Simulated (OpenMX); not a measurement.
Wanted: the native input for an OpenMX 3.8.5 run.

| Quantity | Value |
| --- | --- |
| Task | single point |
| Functional | PBE |
| Potentials or basis | OpenMX 2013 PBE set, Dy8.0-s3p2d2f1, Sb7.0-s3p2d2, grid cutoff 500 Ry |
| k mesh | 9 × 9 × 9 |
| Occupations | fermi-dirac, width 0.05 eV |
| Spin | collinear spin, ferromagnetic start |
| Starting moments | [5.0, 0.0] μB |
| Mixing scheme | rmm-diisk |
| SCF threshold | 1e-08 Ha |
| Solver | band |
| Max SCF cycles | 160 |

Crystal: DySb.

```
CELL_PARAMETERS angstrom
0.00000 3.07650 3.07650
3.07650 0.00000 3.07650
3.07650 3.07650 0.00000
ATOMIC_POSITIONS crystal
Dy 0.00000 0.00000 0.00000
Sb 0.50000 0.50000 0.50000
```

These files were run (other wordings do the same):

DySb.dat

```
System.CurrrentDirectory             ./
System.Name                          DySb
DATA.PATH                            ./DFT_DATA13
level.of.stdout                      1
level.of.fileout                     1
Species.Number                       2
<Definition.of.Atomic.Species
  Dy  Dy8.0-s3p2d2f1         Dy_PBE13
  Sb  Sb7.0-s3p2d2           Sb_PBE13
Definition.of.Atomic.Species>

Atoms.Number                         2
Atoms.SpeciesAndCoordinates.Unit     FRAC
<Atoms.SpeciesAndCoordinates
    1  Dy    0.0000000000    0.0000000000    0.0000000000  12.500  7.500
    2  Sb    0.5000000000    0.5000000000    0.5000000000   7.500  7.500
Atoms.SpeciesAndCoordinates>

Atoms.UnitVectors.Unit               Ang
<Atoms.UnitVectors
     0.0000000000    3.0765000000    3.0765000000
     3.0765000000    0.0000000000    3.0765000000
     3.0765000000    3.0765000000    0.0000000000
Atoms.UnitVectors>

scf.XcType                           GGA-PBE
scf.SpinPolarization                 on
scf.ElectronicTemperature            580.226
scf.energycutoff                     500.0
scf.maxIter                          160
scf.EigenvalueSolver                 band
scf.Kgrid                            9 9 9
scf.Mixing.Type                      rmm-diisk
scf.Init.Mixing.Weight               0.01
scf.Min.Mixing.Weight                0.001
scf.Max.Mixing.Weight                0.2
scf.Mixing.History                   40
scf.Mixing.StartPulay                15
scf.criterion                        1.0e-8
scf.stress.tensor                    on
MD.Type                              nomd
```

Potentials or basis: OpenMX 2013 PBE set, Dy8.0-s3p2d2f1, Sb7.0-s3p2d2, grid cutoff 500 Ry.

Run with:

```bash
$ openmx DySb.dat -nt 1 > DySb.std
```

It gave:

The pressure is 2.4 GPa and the band gap on the k mesh is none (metal or under the smearing width). The net moment is 4.77 μB per cell. The site moments are Dy +4.73; Sb +0.03 μB and the mulliken charges are Dy +0.16; Sb -0.16 e.

Caveat: Mulliken charges move with the basis; the magnetic or orbital state may not be the lowest; spin-orbit coupling is left out, which moves the levels of the heavy elements; the basis of atomic orbitals isn't converged, which shifts pressures, moduli and gaps; without U or exact exchange the f levels are misplaced, which can close gaps and shift moments and volumes.

It took 13 min on 1 thread of Intel(R) Xeon(R) 6975P-C (Granite Rapids) (shared host), peak memory 1.4 GiB.
